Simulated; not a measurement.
The system is LaH3.

```xyz
4
Lattice="0.0000 2.7865 2.7865 2.7865 0.0000 2.7865 2.7865 2.7865 0.0000" Properties=species:S:1:pos:R:3 pbc="T T T"
La    0.0000    0.0000    0.0000
H     1.3932    1.3932    1.3932
H     4.1797    4.1797    4.1797
H     2.7865    2.7865    2.7865
```

The cell comes from a database or a generator and needn't be the stable form of this composition.

```yaml
Program: an electronic-structure code
Task: relaxation of cell and atoms
Functional: PBE
Dispersion: D3(BJ)
Potentials_or_basis: built-in PAW
Cutoff: "420 eV (not typed: the program's choice for these potentials)"
k_mesh: 8 × 8 × 8
Occupations: fermi-dirac, width 0.05 eV
Spin: no spin polarisation
```

At the start: volume 10.82 Å³/atom.

Q: Where does the relaxation end?

A: It ends after 4 steps and the volume is 10.44 Å³/atom (-3.5 %); space group Fm-3m (No. 225, to 0.05 Å).

The path:
```tsv
step	energy change (eV)	largest force (eV/Å)	volume (Å³)
1	0.0000	0.0000	43.27
2	-0.0144	0.0000	41.88
3	-0.0146	0.0000	41.76
4	-0.0135	0.0000	41.76
```

Final structure:
```
La H
1.0
     0.00000    2.75374    2.75374
     2.75374    0.00000    2.75374
     2.75374    2.75374    0.00000
La H
1 3
Direct
  0.00000 0.00000 0.00000
  0.25000 0.25000 0.25000
  0.75000 0.75000 0.75000
  0.50000 0.50000 0.50000
```

Caveat: the plane-wave basis is chosen anew once the cell has moved, so the energies of steps on either side of that aren't comparable; pairwise dispersion overbinds metals, which lowers pressure and volume.

Timing: the PBE+D3(BJ) cell relaxation behind this (4 atoms in its input) took 3.9 s of wall time on 2 threads of Arm Neoverse V1, with a peak memory of 0.31 GiB. Command: `dft run input.yaml --threads 2 --pin off --max-ram 5632MiB --backend cpu --events-out ev --progress --plain --runs-dir out`. The host was shared with other jobs. The program was a development build.
